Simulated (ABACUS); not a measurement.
Input of an ABACUS 3.10.1 run:

INPUT

```
INPUT_PARAMETERS
suffix              Fe
calculation         scf
basis_type          pw
pseudo_dir          ./
symmetry            1
dft_functional      pbe
ecutwfc             90
pseudo_rcut         7
nspin               2
nbands              14
ks_solver           dav
smearing_method     fd
smearing_sigma      0.00367493
scf_thr             1e-08
scf_nmax            100
mixing_type         broyden
mixing_beta         0.4
cal_force           1
cal_stress          1
kpar                4
```

STRU

```
ATOMIC_SPECIES
Fe 55.8450 Fe.upf

LATTICE_CONSTANT
1.8897261246

LATTICE_VECTORS
0.0246641800 1.7403151800 1.7688144000
1.7693914500 0.0075797300 1.7858988500
1.7912623400 1.7792705300 -0.0142911600

ATOMIC_POSITIONS
Direct

Fe
0.0
1
0.0000000000 0.0000000000 0.0000000000 1 1 1 mag 3
```

KPT

```
K_POINTS
0
Gamma
13 13 13 0 0 0
```

Potentials or basis: PseudoDojo NC SR 0.4.1 PBE standard, plane waves.

Run with:

```bash
$ OMP_NUM_THREADS=1 mpirun -np 4 abacus > log
```

Estimate the band gap on the k mesh.

none (metal or under the smearing width).

Estimate the absolute moment.

2.65 μB per cell.

What does it give for the net moment?

2.55 μB per cell.

Estimate the pressure.

18.6 GPa.

Stress tensor (GPa, compression positive):
```
18.44 -0.55  0.32
-0.55 16.98  0.39
 0.32  0.39 20.48
```

Caveat: so large a pressure means that the cell lies far from this level's equilibrium, or that cutoff or potentials fall short.

Timing: the PBE single point behind this needed 3.1 min on 4 MPI ranks of AMD EPYC 7R43 (Zen 3). The host was shared with other jobs, which can slow a run.
